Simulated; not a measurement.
# SiC with arsenic replacing Si — gradients around a point defect

Defect: arsenic replacing Si, cell charge +1, 32 atoms; a supercell of SiC (wurtzite type, P6_3mc) built from a COD entry, with all atoms left at the host's positions.

Space group P3m1 (No. 156); a = 6.1520, c = 10.0960 Å, γ = 120.00°.

| site | Wyckoff | site symmetry | x | y | z |
| --- | --- | --- | --- | --- | --- |
| As | 1a | 3m. | 0.0000 | 0.0000 | 0.0000 |
| Si2 | 1a | 3m. | 0.0000 | 0.0000 | 0.5000 |
| Si3 | 3d | .m. | 0.0000 | 0.5000 | 0.0000 |
| Si4 | 3d | .m. | 0.0000 | 0.5000 | 0.5000 |
| Si9 | 3d | .m. | 0.1667 | 0.8333 | 0.2500 |
| Si10 | 3d | .m. | 0.1667 | 0.8333 | 0.7500 |
| Si15 | 1c | 3m. | 0.6667 | 0.3333 | 0.2500 |
| Si16 | 1c | 3m. | 0.6667 | 0.3333 | 0.7500 |
| C17 | 1a | 3m. | 0.0000 | 0.0000 | 0.1925 |
| C18 | 1a | 3m. | 0.0000 | 0.0000 | 0.6925 |
| C19 | 3d | .m. | 0.0000 | 0.5000 | 0.1925 |
| C20 | 3d | .m. | 0.0000 | 0.5000 | 0.6925 |
| C25 | 3d | .m. | 0.1667 | 0.8333 | 0.4425 |
| C26 | 3d | .m. | 0.1667 | 0.8333 | 0.9425 |
| C31 | 1c | 3m. | 0.6667 | 0.3333 | 0.4425 |
| C32 | 1c | 3m. | 0.6667 | 0.3333 | 0.9425 |

One atom of each set is listed.

Level of theory: DFT, PBE, plane waves and PAW, scalar-relativistic, 420 eV cutoff, Γ-centred 4×4×2 k-points, Fermi–Dirac smearing 0.01 eV, cell charge +1.

C_Q = eQV_zz/h, which is 24.18 MHz for Q = 1 b and V_zz = 10²¹ V/m²; η = (V_xx − V_yy)/V_zz.

Moments used: Q(75As) = 311.0 mb. A dash for C_Q marks nuclei without such a moment.

The last gradient column comes from a run on the pure host: its own cell of 4 atoms at the same lattice, PBE, 12×12×7 k-points, atoms as given. Small differences can come from the two k-meshes. The host run has forces up to 0.8 eV/Å, so its positions are off equilibrium and its gradients hang on them. Its pressure is 4 GPa.

Question: What gradients do the nuclei at and around the defect feel?

Answer: The run is not spin-polarised.

```tsv
site	atoms alike	distance (Å)	V_zz (10²¹ V/m²)	η	C_Q (MHz)	V_zz (η) in the pure host
As	1	0.00	2.21	0.00	16.6	Si 1.68 (0.00)
C26	3	1.87	2.19	0.02	–	0.24 (0.00)
C17	1	1.94	2.43	0.00	–	0.24 (0.00)
Si3	3	3.08	1.07	0.47	–	1.68 (0.00)
Si9	3	3.09	1.04	0.67	–	1.68 (0.00)
Si10	3	3.09	2.77	0.00	–	1.68 (0.00)
C18	1	3.10	0.29	0.00	–	0.24 (0.00)
C32	1	3.60	-0.12	0.00	–	0.24 (0.00)
C19	3	3.64	0.35	0.73	–	0.24 (0.00)
C31	1	5.71	0.38	0.00	–	0.24 (0.00)
Si4	3	5.91	1.95	0.04	–	1.68 (0.00)
```

The nearest sites are listed, then the nearest (where missing) and the farthest of each element: 11 of 16 sites, with |V_zz| up to 2.08 on the others.

Against the pure host, among the host's own atoms, the gradient tensor moves most on C26 at 1.87 Å, by 2.28 along its most changed direction (V_zz from 0.24 to 2.19, now along another axis); on Si4, the farthest listed (5.91 Å), it moves by 0.27. On C26 the largest value lies along another axis than in the host, so the two V_zz can't be compared directly. On C32 the defect's part outweighs the host's, and V_zz turns sign along the same axis.

The impurity has 4 C at 1.87–1.94 Å.

Forces reach 0.7 eV/Å even beyond 5.5 Å from the defect, so the host's positions may themselves be off equilibrium. The defect repeats with the cell of 32 atoms, so it feels its images. Si3, C32, C19, C31 and Si4 lie about as near to a second image as to the first, so V_zz and η there (zeros too) aren't those beside a lone defect. A uniform background compensates the cell's charge. The cell keeps the host's lattice, and with the defect in it the PBE pressure is 8 GPa (in a charged cell this depends on the convention for the mean potential). The neighbours have not yet relaxed around the defect (largest force 1.5 eV/Å), and relaxing can change the values around it severalfold.

Of two timed runs behind this (inputs of 4 to 32 atoms), the shorter took 12 s of wall time and the longer 36 s, on one thread of Arm Neoverse N1 or Arm Neoverse V2. Launch command: `dft run input.yaml --threads 1 --pin off --max-ram 3072MiB --backend cpu --events-out ev --progress --plain --runs-dir out`. The machines were shared, so the times are rough. The program was a development build.
